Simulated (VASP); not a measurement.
Input of a VASP 6.6.1 run:

File INCAR:

```
ALGO = Normal ; EDIFF = 1E-5
ENCUT = 350 ; GGA = PS
ISIF = 2 ; ISMEAR = 0
ISPIN = 2 ; KPAR = 2
LASPH = True ; LCHARG = False
LORBIT = 11 ; LREAL = Auto
LWAVE = False ; MAGMOM = 0 0 0 0 0 0 0 0 0 0 0 0.5 0.5 0.5 0 0 0 0 0 0.5 0 0 0
NBANDS = 122 ; NELECT = 204.0
NELM = 120 ; NUPDOWN = 2
PREC = Accurate ; SIGMA = 0.03
```

KPOINTS

```
k-points
0
Gamma
  2 2 2
```

POSCAR

```
In11P12
1.0
    0.0000000000      8.8030500000      8.8030500000
    5.8687000000      0.0000000000      5.8687000000
    5.8687000000      5.8687000000      0.0000000000
In P
11 12
Direct
    0.0000000000      0.0000000000      0.5000000000
    0.0000000000      0.5000000000      0.0000000000
    0.0000000000      0.5000000000      0.5000000000
    0.3333330000      0.0000000000      0.0000000000
    0.3333330000      0.0000000000      0.5000000000
    0.3333330000      0.5000000000      0.0000000000
    0.3333330000      0.5000000000      0.5000000000
    0.6666670000      0.0000000000      0.0000000000
    0.6666670000      0.0000000000      0.5000000000
    0.6666670000      0.5000000000      0.0000000000
    0.6666670000      0.5000000000      0.5000000000
    0.0833333333      0.1250000000      0.1250000000
    0.0833333333      0.1250000000      0.6250000000
    0.0833333333      0.6250000000      0.1250000000
    0.0833333333      0.6250000000      0.6250000000
    0.4166663333      0.1250000000      0.1250000000
    0.4166663333      0.1250000000      0.6250000000
    0.4166663333      0.6250000000      0.1250000000
    0.4166663333      0.6250000000      0.6250000000
    0.7500003333      0.1250000000      0.1250000000
    0.7500003333      0.1250000000      0.6250000000
    0.7500003333      0.6250000000      0.1250000000
    0.7500003333      0.6250000000      0.6250000000
```

Potentials or basis: VASP PAW PBE potentials, release 64 (In_d, P).

Run with:

```bash
$ cat potpaw_PBE.64/In_d/POTCAR potpaw_PBE.64/P/POTCAR > POTCAR
$ mpirun -np 4 vasp_std > vasp.out
```

Estimate the largest force.

0.430 eV/Å.

Forces in eV/Å, atoms in the order of the input:
```
In  -0.027  0.016  0.397
In  -0.027  0.397  0.016
In  -0.411  0.032  0.032
In   0.294 -0.222 -0.222
In   0.226 -0.312 -0.177
In   0.226 -0.177 -0.312
In   0.017 -0.066 -0.066
In   0.254  0.190  0.190
In  -0.208 -0.240  0.238
In  -0.208  0.238 -0.240
In  -0.040  0.008  0.008
P   -0.158 -0.180 -0.180
P    0.161  0.208 -0.173
P    0.161 -0.173  0.208
P    0.036 -0.029 -0.029
P   -0.188  0.118  0.118
P    0.012  0.062 -0.015
P    0.012 -0.015  0.062
P   -0.064  0.068  0.068
P   -0.130  0.132  0.132
P   -0.015  0.016 -0.067
P   -0.015 -0.067  0.016
P    0.090 -0.003 -0.003
```

Caveat: the k mesh is coarse (spacing up to 0.46 Å⁻¹), so the values aren't converged; the PAW data sets were made with another functional, which shifts forces and pressure a little; the total moment is fixed, so each spin has its own Fermi level.

Run time: the PBEsol single point behind this (23 atoms in its input) took 5.3 min of wall time on 4 MPI ranks of Intel Xeon Platinum 8375C (Ice Lake). The host was shared with other jobs, which can slow a run.
